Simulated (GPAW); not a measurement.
# GaP (P6_3mc) in GPAW: a series of runs, part 2 of 2

GPAW 26.7.0. The steps go on from the part before.

### 3 Piezoelectric tensor, PBEsol, 20.24 Å³/atom

The input, run.py:

```python
import json
import numpy as np
import spglib
from ase.constraints import FixSymmetry
from ase.io import write
from ase.optimize import BFGS
from ase.spacegroup import crystal
from ase.stress import full_3x3_to_voigt_6_stress, voigt_6_to_full_3x3_strain
from gpaw import GPAW, PW, setup_paths
from gpaw.berryphase import polarization_phase

setup_paths.insert(0, '.')

# Ga 2b
# P 2b
atoms = crystal(['Ga', 'P'],
                basis=[[0.3333333333, 0.6666666667, 0.00005449],
                       [0.3333333333, 0.6666666667, 0.37394551]],
                spacegroup=186, setting=1,  # P6_3mc
                cellpar=[3.84171888, 3.84171888, 6.33293273, 90.0, 90.0, 120.0],
                primitive_cell=True)

calc = GPAW(mode=PW(410),
            xc='PBEsol',
            kpts={'size': (5, 5, 3), 'gamma': True},
            occupations={'name': 'fermi-dirac', 'width': 0.01},
            nbands=29,
            convergence={'density': 1e-06, 'eigenstates': 1e-09},
            maxiter=60,
            txt='gpaw.txt')
atoms.calc = calc
atoms.set_constraint(FixSymmetry(atoms))
BFGS(atoms, trajectory='relax.traj', logfile='-').run(fmax=0.005, steps=40)
atoms.set_constraint()
energy = atoms.get_potential_energy()
forces = atoms.get_forces()
stress = atoms.get_stress()
calc.write('gs.gpw')
write('result.traj', atoms)
print('Cell:', atoms.cell.cellpar().round(4))
print(atoms.get_scaled_positions().round(5))

cell = atoms.cell[:].T
dataset = spglib.get_symmetry((atoms.cell[:], atoms.get_scaled_positions(), atoms.numbers), symprec=1e-4)
rotations = [cell @ w @ np.linalg.inv(cell) for w in dataset['rotations']]

def phase(a, name):
    c = GPAW(mode=PW(410),
             xc='PBEsol',
             kpts={'size': (5, 5, 3), 'gamma': True},
             occupations={'name': 'fermi-dirac', 'width': 0.01},
             nbands=29,
             convergence={'density': 1e-06, 'eigenstates': 1e-09},
             maxiter=60,
             symmetry='off',
             txt=name + '.txt')
    b = a.copy()
    b.calc = c
    b.get_potential_energy()
    c.write('berry.gpw', 'all')
    return polarization_phase(gpw_wfs='berry.gpw')['phase_c']

strains, rows = [], {'clamped': [], 'relaxed': []}
for v in [0, 2, 3]:
    phases = {'clamped': [], 'relaxed': []}
    for e in (-0.005, 0.005):
        voigt = np.zeros(6)
        voigt[v] = e
        F = voigt_6_to_full_3x3_strain(voigt)
        a = atoms.copy()
        a.set_cell(atoms.cell[:] @ F, scale_atoms=True)
        phases['clamped'].append(phase(a, f'clamped-{v}{e:+.3f}'))
        c = GPAW(mode=PW(410),
                 xc='PBEsol',
                 kpts={'size': (5, 5, 3), 'gamma': True},
                 occupations={'name': 'fermi-dirac', 'width': 0.01},
                 nbands=29,
                 convergence={'density': 1e-06, 'eigenstates': 1e-09},
                 maxiter=60,
                 txt=f'relax-{v}{e:+.3f}.txt')
        a.calc = c
        BFGS(a, logfile=None).run(fmax=0.002, steps=30)
        phases['relaxed'].append(phase(a, f'relaxed-{v}{e:+.3f}'))
    for key, (lo, hi) in phases.items():
        dphi = (hi - lo + np.pi) % (2 * np.pi) - np.pi
        dP = dphi @ atoms.cell[:] / (2 * np.pi * atoms.get_volume()) * 16.021766  # C/m^2
        print(v, key, (dP / (2 * 0.005)).round(4), flush=True)
        rows[key] += [R @ dP for R in rotations]
    strains += [full_3x3_to_voigt_6_stress(R @ (2 * (F - np.eye(3))) @ R.T) * [1, 1, 1, 2, 2, 2] for R in rotations]

result = {key: np.linalg.lstsq(np.array(strains), np.array(P), rcond=None)[0].T for key, P in rows.items()}
for key, e_iv in result.items():
    print(f'Piezoelectric tensor, {key} ions (C/m^2):')
    print(e_iv.round(3))
json.dump({key: e_iv.tolist() for key, e_iv in result.items()}, open('piezo.json', 'w'))
```

Potentials or basis: PAW data sets generated in the run's folder for this functional, pw.

Command:

```console
$ gpaw-setup -f PBEsol Ga P
$ OMP_NUM_THREADS=1 python run.py
```

gpaw.txt:

```text
__  _  _
 | _ |_)|_||  |
 |__||  | ||/\| - 26.7.0

Input parameters:
  mode=PW(ecut=410.0),
  convergence={'density': 1e-06, 'eigenstates': 1e-09},
  kpts=MonkhorstPack(size=(5, 5, 3), gamma=True),
  maxiter=60,
  nbands=29,
  occupations=Occupations(name='fermi-dirac', width=0.01),
  xc=XC(name='PBEsol')

Diagonalizing LCAO Hamiltonian
Converting LCAO to pw mode

            P

            Ga
        P
[... 11 lines left out ...]
Unit cell  # Å
| periodic |         x |        y |        z |  lengths |     angles |
|----------|-----------|----------|----------|----------|------------|
|      yes |  3.841719 | 0.000000 | 0.000000 | 3.841719 |  90.000000 |
|      yes | -1.920859 | 3.327026 | 0.000000 | 3.841719 |  90.000000 |
|      yes |  0.000000 | 0.000000 | 6.332933 | 6.332933 | 120.000000 |

Number of symmetries: 6
Symmetry operations  # r_c * U_cc + t_c -> r_c
|   | kind |            matrix            |
|---|------|------------------------------|
| 0 |  σ   |  1, 1, 0,  0,-1, 0,  0, 0, 1 |
| 1 |  E   |  1, 0, 0,  0, 1, 0,  0, 0, 1 |
| 2 |  C3  |  0, 1, 0, -1,-1, 0,  0, 0, 1 |
| 3 |  σ   |  0,-1, 0, -1, 0, 0,  0, 0, 1 |
| 4 |  σ   | -1, 0, 0,  1, 1, 0,  0, 0, 1 |
| 5 |  C3  | -1,-1, 0,  1, 0, 0,  0, 0, 1 |

BZ-sampling:
  Number of BZ points: 75
  Number of IBZ points: 12

  Monkhorst-Pack size: [5, 5, 3]
  Monkhorst-Pack shift: [0, 0, 0]
[... 99 lines left out ...]
  Maximum mixing coefficient: 0.75
  Old densities: 10
  SVD Regularization: 0.005
  Good broyden scale: 1.0
  Trust region scale: 1.0
  Backstep threshold: 4.0
  History deletion threshold: 6.0
  Fourier metric: weight=20.0, sigma=0.015

occupation numbers:
  Fermi-Dirac:
    width: 0.0100  # eV

poisson solver:
  ecut: 3280.0  # eV

xc functional:
  name: PBEsol with 2 nearest neighbor stencil

convergence criteria:
- Maximum integral of absolute [dens]ity change: 1e-06 electrons / valence electron
- Maximum integral of absolute [eigenst]ate change: 1e-09 eV^2 / valence electron
- Maximum [total energy] change in last 3 cyles: 0.0005 eV / valence electron
maximum number of iterations: 60

SCF iterations
|iter     | |      energy | eigst |  dens |
|---------|-|-------------|-------|-------|
|iter:   1| |  -19.948742 | -0.30 |       |
|iter:   2| |  -19.879523 | -2.49 | -0.85 |
|iter:   3| |  -19.561052 | -2.14 | -0.88 |
|iter:   4| |  -19.559984 | -3.62 | -1.55 |
|iter:   5| |  -19.560161c| -4.62 | -2.11 |
|iter:   6| |  -19.560207c| -6.03 | -2.85 |
|iter:   7| |  -19.560207c| -7.66 | -3.72 |
|iter:   8| |  -19.560206c| -8.61 | -3.95 |
|iter:   9| |  -19.560206c| -9.48c| -4.49 |
|iter:  10| |  -19.560206c| -9.51c| -5.15 |
|iter:  11| |  -19.560206c|-10.10c| -5.73 |
|iter:  12| |  -19.560206c|-10.61c| -6.18c|
[... 82 lines left out ...]
SCF iterations
|iter     | |      energy | eigst |  dens |
|---------|-|-------------|-------|-------|
|iter:   1| |  -19.560213c| -7.01 |       |
|iter:   2| |  -19.560213c| -9.30c| -4.23 |
|iter:   3| |  -19.560213c| -8.78 | -4.26 |
|iter:   4| |  -19.560213c| -9.35c| -4.68 |
|iter:   5| |  -19.560213c|-10.04c| -5.35 |
|iter:   6| |  -19.560213c|-11.07c| -6.00c|
[... 82 lines left out ...]
SCF iterations
|iter     | |      energy | eigst |  dens |
|---------|-|-------------|-------|-------|
|iter:   1| |  -19.560220c| -6.32 |       |
|iter:   2| |  -19.560220c| -8.61 | -3.88 |
|iter:   3| |  -19.560220c| -8.08 | -3.91 |
|iter:   4| |  -19.560220c| -8.65 | -4.33 |
|iter:   5| |  -19.560220c| -9.34c| -5.00 |
|iter:   6| |  -19.560220c|-10.37c| -5.65 |
|iter:   7| |  -19.560220c|-11.25c| -6.16c|
[... 46 lines left out ...]
Forces  # eV/Ang
|        x |        y |        z |
|----------|----------|----------|
|  0.00000 | -0.00000 | -0.00001 |  # Ga   0
| -0.00000 | -0.00000 | -0.00001 |  # Ga   1
|  0.00000 |  0.00000 |  0.00000 |  # P    2
| -0.00000 |  0.00000 |  0.00000 |  # P    3

Stress tensor  # eV/Ang^3
|         x |         y |         z |
|-----------|-----------|-----------|
| -0.010745 |  0.000000 |  0.000000 |
| -0.000000 | -0.010745 |  0.000000 |
|  0.000000 |  0.000000 | -0.008797 |

# Writing to gs.gpw (mode='')
```

stdout:

```text
<dir> UserWarning: Initial realspace grid (20,18,30) inconsistent with symmetries.
  warnings.warn(
<dir> UserWarning: Using symmetrized grid: (20,20,30).

  warnings.warn('Using symmetrized grid: ({},{},{}).\n'.format(*N_c))
      Step          Energy          fmax
BFGS:    0      -19.560206        0.012000
BFGS:    1      -19.560213        0.008281
BFGS:    2      -19.560220        0.000007
Cell: [  3.8417   3.8417   6.3329  90.      90.     120.    ]
[[3.3333e-01 6.6667e-01 1.4000e-04]
 [6.6667e-01 3.3333e-01 5.0014e-01]
 [3.3333e-01 6.6667e-01 3.7386e-01]
 [6.6667e-01 3.3333e-01 8.7386e-01]]
0 clamped [-0.      0.      0.4197]
0 relaxed [ 0.     -0.     -0.0322]
2 clamped [ 0.      0.     -0.9323]
2 relaxed [ 0.      0.     -0.1049]
3 clamped [-0.      0.4276  0.    ]
3 relaxed [ 0.     -0.0306  0.    ]
Piezoelectric tensor, clamped ions (C/m^2):
[[ 0.    -0.     0.     0.     0.428 -0.   ]
 [ 0.    -0.     0.     0.428 -0.     0.   ]
 [ 0.42   0.42  -0.932 -0.     0.     0.   ]]
Piezoelectric tensor, relaxed ions (C/m^2):
[[-0.     0.     0.    -0.    -0.031  0.   ]
 [-0.     0.     0.    -0.031 -0.    -0.   ]
 [-0.032 -0.032 -0.105 -0.     0.     0.   ]]
```

These settings aren't checked as converged: the numbers below hold their error.

Results:

* Free energy: -19.5602 eV
* Pressure after relaxing: 1.6 GPa
* Band gap on the k mesh: 1.31 eV, direct

Caveat: the k mesh is coarse; the cutoff is short for stress and forces, so pressures can be off by a GPa or more; the data sets keep Ga 3d, Li 1s and Be 1s frozen, and some such compounds lay over 1.5 % in volume off other programs; the density grid can change from cell to cell, which puts small steps into energies and stress; an odd mesh through Γ misses points on the zone boundary, where band edges often lie.

### 4 Band structure, M06-L, spin-orbit coupling, no magnetisation

The input, run.py:

```python
import numpy as np
from ase.dft.bandgap import bandgap
from ase.io import read, write
from ase.units import GPa
from gpaw import GPAW, PW
from gpaw.spinorbit import soc_eigenstates

atoms = read('GaP.cif')

calc = GPAW(mode=PW(600),
            xc='M06-L',
            kpts={'size': (6, 6, 3), 'gamma': True},
            occupations={'name': 'fermi-dirac', 'width': 0.05},
            nbands=18,
            convergence={'density': 1e-05, 'energy': 1e-05},
            maxiter=150,
            txt='gpaw.txt')
atoms.calc = calc
energy = atoms.get_potential_energy()
forces = atoms.get_forces()
stress = atoms.get_stress()
calc.write('gs.gpw')
write('result.traj', atoms)
print(f'Energy: {energy:.6f} eV')
print('Forces (eV/A):')
print(forces.round(4))
print('Stress (GPa):', (stress / GPa).round(3))
print('Fermi level:', round(calc.get_fermi_level(), 4), 'eV')
print(f'Gap: {bandgap(calc)[0]:.4f} eV, direct: {bandgap(calc, direct=True)[0]:.4f} eV')

path = atoms.cell.bandpath('GMKGALHA,LM,KH', npoints=80, eps=1e-4)
bs_calc = calc.fixed_density(kpts=path, symmetry='off', nbands=33,
                             convergence={'bands': 'CBM+6.0', 'eigenstates': 1e-6}, txt='bands.txt')
bs = bs_calc.band_structure()
bs.write('bs.json')
print(f'Gap on the path: {bandgap(bs_calc)[0]:.4f} eV')

soc = soc_eigenstates(bs_calc, theta=54.7, phi=45, ignore_xc_potential=True)
np.savetxt('soc_bands.dat', soc.eigenvalues(), fmt='%.4f')
mesh = soc_eigenstates('gs.gpw', theta=54.7, phi=45, ignore_xc_potential=True)
np.savetxt('soc_mesh.dat', mesh.eigenvalues(), fmt='%.4f')
print('Fermi level with spin-orbit coupling:', round(mesh.fermi_level, 4), 'eV')
```

The input, GaP.cif:

```cif
data_GaP
_cell_length_a 3.84171888
_cell_length_b 3.84171888
_cell_length_c 6.33293273
_cell_angle_alpha 90.00000000
_cell_angle_beta 90.00000000
_cell_angle_gamma 120.00000000
_space_group_name_H-M_alt 'P1'
_space_group_name_Hall 'P 1'
_space_group_IT_number 1
loop_
_space_group_symop_operation_xyz
'x,y,z'
loop_
_atom_site_label
_atom_site_type_symbol
_atom_site_symmetry_multiplicity
_atom_site_Wyckoff_symbol
_atom_site_fract_x
_atom_site_fract_y
_atom_site_fract_z
_atom_site_occupancy
Ga1 Ga 1 a 0.3333333333 0.6666666667 0.0000544900 1
Ga2 Ga 1 a 0.6666666667 0.3333333333 0.5000544900 1
P1 P 1 a 0.3333333333 0.6666666667 0.3739455100 1
P2 P 1 a 0.6666666667 0.3333333333 0.8739455100 1
```

Potentials or basis: GPAW PAW data sets (gpaw-data 1.2.1), pw.

Command:

```console
$ OMP_NUM_THREADS=1 python run.py
```

Results (log left out):

| Quantity | Value |
| --- | --- |
| Free energy | -36.9373 eV |
| Pressure | 3.1 GPa |
| Largest force | 0.041 eV/Å |
| Band gap on the k mesh | 1.75 eV, indirect (least direct gap 1.81 eV) |
| Band gap along the path | 1.75 eV, indirect (least direct gap 1.81 eV) |

Forces in eV/Å, atoms in the order of the input:
```
Ga   0.000  0.000  0.040
Ga   0.000  0.000  0.040
P    0.000  0.000 -0.041
P    0.000  0.000 -0.041
```

Levels at the corners of the path, in eV from the valence-band top:
| point | band 13 | band 14 | band 15 | band 16 | band 17 | band 18 | band 19 | band 20 |
| --- | --- | --- | --- | --- | --- | --- | --- | --- |
| Γ | -0.04 | -0.04 | 0.00 | 0.00 | 1.81 | 1.81 | 2.42 | 2.42 |
| M | -2.48 | -2.48 | -1.21 | -1.21 | 1.75 | 1.75 | 3.33 | 3.33 |
| K | -3.11 | -3.10 | -2.87 | -2.87 | 2.25 | 2.25 | 5.28 | 5.32 |
| Γ | -0.04 | -0.04 | 0.00 | 0.00 | 1.81 | 1.81 | 2.42 | 2.42 |
| A | -0.67 | -0.67 | -0.67 | -0.67 | 2.61 | 2.61 | 2.61 | 2.61 |
| L | -2.10 | -2.10 | -2.10 | -2.10 | 1.92 | 1.92 | 1.92 | 1.92 |
| H | -1.76 | -1.76 | -1.74 | -1.74 | 2.91 | 2.91 | 2.93 | 2.93 |
| A | -0.67 | -0.67 | -0.67 | -0.67 | 2.61 | 2.61 | 2.61 | 2.61 |
| L | -2.10 | -2.10 | -2.10 | -2.10 | 1.92 | 1.92 | 1.92 | 1.92 |
| M | -2.48 | -2.48 | -1.21 | -1.21 | 1.75 | 1.75 | 3.33 | 3.33 |
| K | -3.11 | -3.10 | -2.87 | -2.87 | 2.25 | 2.25 | 5.28 | 5.32 |
| H | -1.76 | -1.76 | -1.74 | -1.74 | 2.91 | 2.91 | 2.93 | 2.93 |

Caveat: the data sets keep Ga 3d, Li 1s and Be 1s frozen, and some such compounds lay over 1.5 % in volume off other programs; spin-orbit coupling was added after a scalar SCF, so levels and gaps hold it while energy, forces, pressure and moments don't; this program's spin-orbit splittings come out too wide for heavy elements; the PAW data sets were made with another functional, which shifts forces and pressure a little.

### 5 For comparison

An earlier run on the cell as given: functional PBE; potentials or basis GPAW PAW data sets (gpaw-data 1.2.1); cutoff 600 eV; basis pw; k mesh 8 × 8 × 4; occupations fermi-dirac, width 0.05 eV; no spin polarisation.

* Pressure: 4.5 GPa
* Largest force: 0.012 eV/Å
* Band gap on the k mesh: 1.41 eV, direct

### 6 The runs side by side

| task | level | potentials or basis | spin | k mesh | band path | band points | spin axis theta (degrees) | spin axis phi (degrees) | gap on the mesh (eV) | pressure (GPa) | largest force (eV/Å) |
| --- | --- | --- | --- | --- | --- | --- | --- | --- | --- | --- | --- |
| band structure | BP86 | PAW data sets generated in the run's folder for this functional, pw | SOC, no magnetisation | 6 × 6 × 3 | GMKGALHA,LM,KH | 60 | 0 | 0 | 1.36 | 4.9 | 0.02 |
| band structure | M06-L | GPAW PAW data sets (gpaw-data 1.2.1), pw | SOC, no magnetisation | 6 × 6 × 3 | GMKGALHA,LM,KH | 80 | 54.7 | 45 | 1.75 | 3.1 | 0.04 |
| single point | PBE | GPAW PAW data sets (gpaw-data 1.2.1), pw | off | 8 × 8 × 4 | - | - | - | - | 1.41 | 4.5 | 0.01 |

Alike in all rows: cell as given; cutoff (eV) 600; smearing fermi-dirac 0.05 eV.

Caveats: the data sets keep Ga 3d, Li 1s and Be 1s frozen, and some such compounds lay over 1.5 % in volume off other programs; spin-orbit coupling was added after a scalar SCF, so levels and gaps hold it while energy, forces, pressure and moments don't (some runs); this program's spin-orbit splittings come out too wide for heavy elements (some runs); the PAW data sets were made with another functional, which shifts forces and pressure a little (some runs).

Absolute energies hang on the potentials; compare differences alone.
